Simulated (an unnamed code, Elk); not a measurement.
**Density of states of Ni₃Sn**

```xyz
4
Lattice="0.0000 2.9323 2.9323 2.9323 0.0000 2.9323 2.9323 2.9323 0.0000" Properties=species:S:1:pos:R:3 pbc="T T T"
Ni    2.9323    2.9323    2.9323
Ni    1.4662    1.4662    1.4662
Ni    4.3985    4.3985    4.3985
Sn    0.0000    0.0000    0.0000
```

Conventional cell: a = 5.865 Å, b = 5.865 Å, c = 5.865 Å, α = 90.00°, β = 90.00°, γ = 90.00°. Around Ni (atom 1) lie 8 Ni at 2.54 Å. Ni (atom 2) has 4 Ni at 2.54 Å and 4 Sn at 2.54 Å as nearest neighbours. Around Sn (atom 4) lie 8 Ni at 2.54 Å.

Structure from Materials Project entry mp-11523 (possibly hypothetical), not relaxed further.

Spin polarisation is left out, and whether a magnetic state lies lower isn't shown here.

No spin–orbit coupling, which matters for the heavy atoms here.

Method: Elk 11.2.3 with local patches, DFT, PBE, all-electron APW+lo, Dirac cores, scalar-relativistic bands.

Sampling and basis: a Γ-centred 9×9×9 k mesh, Fermi–Dirac smearing of 0.0272 eV, R·Kmax = 8 on the mean sphere radius, lmax = 10, no spin polarisation; the unnamed code's LAPW agrees with Elk's plain run of this crystal in finding no gap (where the two part, Elk's levels and gaps are left out).

Which of the resolved shells contributes most within 0.3 eV of the Fermi level?

Ni d, with 80 % of all states there; Ni p follows with 3 %.

Where is the centre of the filled Ni d states between -15 eV and the top of the filled states?

-1.76 eV from the Fermi level.

Tabulate the density of states.

States per eV and cell, averaged over 0.6 eV, from -5.5 to 3.5 eV, with energies (bin centres) from the Fermi level; empty bins are left out. The partial columns, the largest 5 alone, are parts inside the muffin-tin spheres by angular momentum, or the part between the spheres (interstitial), summed over atoms of an element.
```
E (eV)  total   Ni d  interstitial  Ni p  Sn p  Ni s
  -5.3   0.83   0.19          0.37  0.04  0.09  0.10
  -4.8   1.27   0.34          0.56  0.07  0.14  0.14
  -4.2   2.17   0.85          0.82  0.12  0.21  0.14
  -3.6   3.79   1.86          1.24  0.18  0.35  0.12
  -3.0   4.91   3.47          1.05  0.12  0.13  0.10
  -2.4   9.17   7.32          1.45  0.22  0.07  0.04
  -1.9   8.57   7.23          1.02  0.18  0.04  0.02
  -1.3   6.18   5.56          0.47  0.05  0.02  0.02
  -0.7  12.65  11.91          0.57  0.04  0.04  0.04
  -0.1   4.00   3.43          0.32  0.09  0.07  0.05
   0.5   2.04   1.45          0.31  0.11  0.08  0.05
   1.0   1.49   0.90          0.30  0.11  0.09  0.04
   1.6   1.12   0.58          0.27  0.10  0.09  0.04
   2.2   0.84   0.38          0.23  0.08  0.09  0.02
   2.8   0.57   0.23          0.17  0.05  0.08  0.02
   3.3   0.95   0.33          0.28  0.06  0.05  0.12
```

Wall time of the runs with 4 atoms in the input: unnamed code, 82 s on one thread (processor not recorded). The times give a sense of scale. Some hosts were shared, so the times are rough. The unnamed code was a development build.
